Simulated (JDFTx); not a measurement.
A run of JDFTx 1.7.0 (patched build) is set up as follows.

Contents of CaGe2.in:

```
lattice \
    3.7561826828    -3.7561826828     0.0000000000 \
    2.1686330829     2.1686330829    -4.3372661659 \
    9.9165468238     9.9165468238     9.9165468238
coords-type Lattice
ion Ge     0.2014760000     0.2014760000     0.2014760000 1
ion Ge     0.7985240000     0.7985240000     0.7985240000 1
ion Ca     0.0000000000     0.0000000000     0.0000000000 1

ion-species pseudo/Ge.upf
ion-species pseudo/Ca.upf
elec-cutoff 39 312
elec-ex-corr gga-PBE
kpoint-folding 8 8 8
elec-smearing Fermi 0.0018374661
elec-n-bands 26
electronic-SCF nIterations 100 energyDiffThreshold 1e-09
electronic-minimize nIterations 30 energyDiffThreshold 1e-7
converge-empty-states yes
forces-output-coords Cartesian

dump-name run.$VAR
dump End Ecomponents EigStats BandEigs Kpoints Forces Stress
```

Potentials or basis: PseudoDojo-SR-PBE-0.5-standard.

The run is started by

```sh
$ jdftx -c 1 -i CaGe2.in -o CaGe2.out
```

**Question.** Estimate the band gap on the k mesh.

**Answer.** None (metal or under the smearing width).

**Question.** Predict the largest force.

**Answer.** 0.179 eV/Å.

**Question.** What does it give for the pressure?

**Answer.** 1.3 GPa.

Forces on the atoms (eV/Å):
```
Ge   0.000  0.000  0.179
Ge   0.000  0.000 -0.179
Ca   0.000  0.000  0.000
```

Caveat: the empty levels aren't tightly converged.

Run time: the PBE single point behind this (3 atoms in its input) needed 20 min on one thread of Arm Neoverse V1. The host was shared with other jobs.
